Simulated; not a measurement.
Runs of the program on ThGe2Pd2. Symmetry: I4/mmm, No. 139, tetragonal system. The conventional cell has a = 4.295 Å, b = 4.295 Å, c = 10.104 Å, α = 90.00°, β = 90.00°, γ = 90.00°. Th (site symmetry 4/mmm) is surrounded by 8 Ge at 3.29 Å and 8 Pd at 3.32 Å. Pd (site symmetry -4m2) is surrounded by 4 Ge at 2.49 Å. Ge (site symmetry 4mm) is surrounded by 4 Pd at 2.49 Å and 1 Ge at 2.53 Å.

```tsv
task	level	potentials or basis	spin	U	cell	cutoff (eV)	smearing	hubbard projectors	double counting	gap on the mesh (eV)	pressure (GPa)	largest force (eV/Å)
projected density of states	PBE	built-in PAW	SOC, no magnetisation	-	as given	420	tetrahedron	-	-	none	(a)	0.77
atomic charges	RPBE+D3(BJ)-ATM+U	built-in PAW earlier set	off	Pd d U = 5 eV, Th f U = 4 eV	as given	820	fermi-dirac 0.01 eV	atomic	fll	none	-21.1	0.64
single point	PBE	built-in PAW	off	-	atoms moved at random, drawn with an rms of 0.05 Å	420	fermi-dirac 0.05 eV	-	-	none	4.9	0.64
single point	PBE	built-in PAW	off	-	as given	420	fermi-dirac 0.05 eV	-	-	none	5.1	0.77
```

Alike in all rows: k mesh 9 × 9 × 9.

Problem. Fill in the values left out.

Solution. (a) 5.0.

Caveats: the cell's inner coordinates are idealised or old, which leaves forces on the atoms; spin-orbit coupling is left out, which moves the levels of the heavy elements (some runs); with tetrahedron occupations forces and stress needn't match the slope of the energy (some runs); the magnetic or orbital state may not be the lowest (some runs); U without spin polarisation on a metal has little footing (some runs); pairwise dispersion overbinds metals, which lowers pressure and volume (some runs); the PAW data sets come from PBE, with cores solved anew for the run's functional, which leaves a small shift of forces and pressure (some runs).

A k mesh can miss the band edges, and rows without SOC leave out spin-orbit coupling on Ge, Pd, Th.

A gap of «none» marks a metal or a gap under the smearing width.

Time and hardware: 4 timed runs behind this (inputs of 5 atoms) needed 8.7 s to 6.9 min of wall time each, on 2 threads of Arm Neoverse V1. Launch command: `dft run input.yaml --threads 2 --pin off --max-ram 5120MiB --backend cpu --events-out ev --progress --plain --runs-dir out`. The hosts were shared, so the times are rough. The program was a development build.
